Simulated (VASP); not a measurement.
Runs of VASP 6.6.1 on In2Ni3S2. It takes space group R-3m (No. 166, trigonal). The conventional cell has a = 5.318 Å, b = 5.318 Å, c = 13.404 Å, α = 90.00°, β = 90.00°, γ = 120.00°. In (site symmetry -3m) is surrounded by 6 Ni at 2.66 Å and 2 S at 2.97 Å. In (site symmetry -3m) is surrounded by 6 Ni at 2.71 Å. Around Ni (site symmetry 2/m) lie 2 S at 2.15 Å. S (site symmetry 3m) has 3 Ni at 2.15 Å as nearest neighbours. The cell is a database's computed one.

| task | level | potentials or basis | cell | cutoff (eV) | k mesh for the DOS | occupations for the DOS | pressure (GPa) | largest force (eV/Å) |
| --- | --- | --- | --- | --- | --- | --- | --- | --- |
| relaxation of cell and atoms | PBEsol | VASP PAW PBE potentials, release 64 (In_d, Ni, S) | relaxed | 600 | - | - | 0.0 | - |
| band structure | PBE | VASP PAW PBE potentials, release 64 (In_d, Ni, S) | as given | 520 | - | - | 6.0 | 0.31 |
| band structure | r2SCAN | VASP PAW PBE potentials, release 64 (In_d, Ni, S) | as given | 520 | - | - | 2.7 | (a) |
| band structure | LDA | VASP PAW LDA potentials, release 64 (In_d, Ni, S) | as given | 520 | - | - | (b) | 0.32 |

Alike in all rows: no spin polarisation; k mesh 9 × 9 × 8; smearing methfessel-paxton 0.1 eV.

**Question.** Fill in the values left out.

**Answer.** (a) 0.05; (b) -3.8.

Caveats: the run has no spin polarisation; the PAW data sets were made with another functional, which shifts forces and pressure a little (some runs); the relaxation stopped at its first step, so nothing moved (some runs).

Wall time of the runs with 7 atoms in the input: LDA band structure, 8.5 min; PBE band structure, 11 min; PBEsol cell relaxation, 13 min; r2SCAN band structure, 27 min. They ran on 2 MPI ranks of Intel Xeon 6975P-C (Granite Rapids). Launch command: `mpirun -np 2 vasp_std > vasp.out`. Each time covers all that its run computed. The hosts were shared with other jobs, which can slow a run.
